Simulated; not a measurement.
EuCo2P2:

```
Eu Co P
1.0
    -1.89076    1.89076    5.43496
     1.89076   -1.89076    5.43496
     1.89076    1.89076   -5.43496
Eu Co P
1 2 2
Direct
  0.00000 0.00000 0.00000
  0.25000 0.75000 0.50000
  0.75000 0.25000 0.50000
  0.35210 0.35210 0.00000
  0.64790 0.64790 0.00000
```

The cell is a database's computed one.

```yaml
Program: an electronic-structure code
Task: relaxation of cell and atoms
Functional: PBE
Dispersion: D3(BJ)
Potentials_or_basis: built-in PAW
Cutoff: "420 eV (not typed: the program's choice for these potentials)"
k_mesh: 10 × 10 × 10
Occupations: fermi-dirac, width 0.05 eV
Spin: collinear spin, ferromagnetic start
Starting_moments: "[7.0, 2.0, 2.0, 0.0, 0.0] μB"
```

At the start: volume 15.54 Å³/atom.

Task: Where does the relaxation end?

Result: It ends after 11 steps and the volume is 14.01 Å³/atom (-9.9 %); space group I4/mmm (No. 139, to 0.05 Å); moment 7.92 μB per cell.

The path:
```
step  energy change (eV)  largest force (eV/Å)  volume (Å³)
   1              0.0000                0.6135        77.72
   2             -0.1147                0.1506        71.96
   3             -0.1210                0.1038        72.11
   4             -0.1652                0.0764        71.32
   5             -0.1733                0.1415        69.98
   6             -0.1746                0.0205        70.14
   7             -0.1749                0.0035        70.09
   8             -0.1749                0.0000        70.07
   9             -0.1721                0.0002        70.07
  10             -0.1721                0.0001        70.05
  11             -0.1721                0.0000        70.05
```

Final structure:
```
Eu Co P
1.0
    -1.90901    1.90901    4.80554
     1.90901   -1.90901    4.80554
     1.90901    1.90901   -4.80554
Eu Co P
1 2 2
Direct
  0.00000 0.00000 0.00000
  0.25000 0.75000 0.50000
  0.75000 0.25000 0.50000
  0.36880 0.36880 0.00000
  0.63120 0.63120 0.00000
```

Caveat: the plane-wave basis is chosen anew once the cell has moved, so the energies of steps on either side of that aren't comparable; without U or exact exchange the f levels are misplaced, which can close gaps and shift moments and volumes.

Timing: the PBE+D3(BJ) cell relaxation behind this (5 atoms in its input) took 3.6 min on 2 threads of Intel Xeon Platinum 8375C (Ice Lake), with a peak memory of 1 GiB. The command was `dft run input.yaml --threads 2 --pin off --max-ram 5632MiB --backend cpu --events-out ev --progress --plain --runs-dir out`. The host was shared, so the time is rough. The program was a development build.
